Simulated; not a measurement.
YAu: distorted cells

Computed with DFT PBEsol, scalar-relativistic, plane waves, PAW.

Plane waves to 420 eV, a k mesh through Γ of 10×10×10 on the computed 2-atom cell and Gaussian smearing (0.10 eV); no spin polarisation.

Reference cell:

```xyz
2
Lattice="3.5590 0.0000 0.0000 0.0000 3.5590 0.0000 0.0000 0.0000 3.5590" Properties=species:S:1:pos:R:3 pbc="T T T"
Y     1.7795    1.7795    1.7795
Au    0.0000    0.0000    0.0000
```

Each variant moves atoms of this cell by the vectors given, if any (Å), and then applies a symmetric strain (tensor components, Cartesian axes). The reference cell isn't relaxed at this level. Energies are per atom at zero smearing, counted from the lowest variant. Pressure is positive in compression.

1. strain (xx yy zz yz xz xy, %) 3.04 3.04 3.04 0.00 0.00 0.00
2. strain (xx yy zz yz xz xy, %) 0.03 0.03 9.03 0.00 0.00 0.00
3. strain (xx yy zz yz xz xy, %) -3.21 -1.18 2.15 -0.02 -3.00 0.78; moves: Y1 (-0.013, 0.041, -0.090); Au2 (0.013, -0.041, 0.090)
4. strain (xx yy zz yz xz xy, %) 1.00 0.84 1.01 0.03 0.09 0.50; moves: Y1 (-0.073, -0.036, 0.057); Au2 (0.073, 0.036, -0.057)
5. strain (xx yy zz yz xz xy, %) -2.39 0.80 -2.02 0.00 0.00 0.90; moves: Y1 (0.116, 0.095, 0.000); Au2 (-0.116, -0.095, 0.000)
6. no strain; moves: Au2 (0.090, 0.000, 0.000)

```
result  ΔE (meV/atom) P (GPa) largest force (eV/Å)
     A           72.3    -7.43                  0.00
     B            0.0    -0.34                  0.20
     C           47.4     3.18                  0.68
     D           69.1     5.55                  0.93
     E           22.7    -2.17                  0.41
     F           52.2    -7.45                  0.00
```

**Question.** Which variant gave which result?

**Answer.** A is 2, B is 6, C is 3, D is 5, E is 4, F is 1. The pressure falls as the cell grows: from the smallest volume to the largest the variants are 5, 3, 6, 4, 2, 1.

Spin–orbit coupling is left out, which can shift energies with elements as heavy as these.

Cost: 6 timed runs behind this (PBEsol single point; inputs of 2 atoms) needed 1 to 11 s of wall time each (median 3.6 s), on one thread (processor not recorded). The program was a development build.
